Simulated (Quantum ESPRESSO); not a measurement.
## AlAg under changes of volume

One of the cells (16.418 Å³/atom); the others are scaled copies at fixed shape and fractional positions:

```xyz
2
Lattice="2.9264 0.0000 0.0000 -1.4632 2.5343 0.0000 0.0000 0.0000 4.4276" Properties=species:S:1:pos:R:3 pbc="T T T"
Ag    1.4632    0.8448    0.0000
Al    0.0000    0.0000    2.2138
```

The cell comes from a database or a generator and needn't be the stable form of this composition.

| Quantity | Value |
| --- | --- |
| Program | Quantum ESPRESSO 7.5 |
| Functional | PBE |
| Potentials or basis | SSSP 1.3 efficiency PBE |
| Cutoff | 816 eV |
| Density cutoff | 5987 eV |
| k mesh | 10 × 10 × 6 |
| Occupations | fermi-dirac, width 0.05 eV |
| Spin | no spin polarisation |

| volume (Å³/atom) | energy over the lowest point (meV/atom) | pressure (GPa) |
| --- | --- | --- |
| 15.433 | 43.63 | 10.6 |
| 15.762 | 24.90 | 7.7 |
| 16.090 | 11.79 | 5.1 |
| 16.418 | 3.67 | 2.8 |
| 16.747 | 0.00 | 0.8 |
| 17.075 | ? | ? |
| 17.404 | 4.05 | -2.6 |

Q: What does the run at 17.075 Å³/atom give?

A: Energy over the lowest point 0.27 meV/atom; pressure -1.0 GPa.

Worked out: A Birch-Murnaghan fit of order 3 (a polynomial in V^(-2/3)) to the other rows has its minimum at 16.89 Å³/atom with B0 = V·E''(V) = 94 GPa and B' = 5.0 at fixed shape and positions, which overstates the stiffness. It gives 0.26 meV/atom at 17.075 Å³/atom, against the run's 0.27, and -dE/dV = -1.0 GPa, against -1.0.

Energies are extrapolated to zero smearing.

Time and hardware: 7 timed runs behind this (PBE single point; inputs of 2 atoms) took 11 to 12 s of wall time each (median 11 s), on 2 MPI ranks of Intel Xeon 6975P-C (Granite Rapids). Launch command: `OMP_NUM_THREADS=1 mpirun -n 2 pw.x -nk 2 -in pw.in > pw.out`. The hosts were shared with other jobs, which can slow a run.
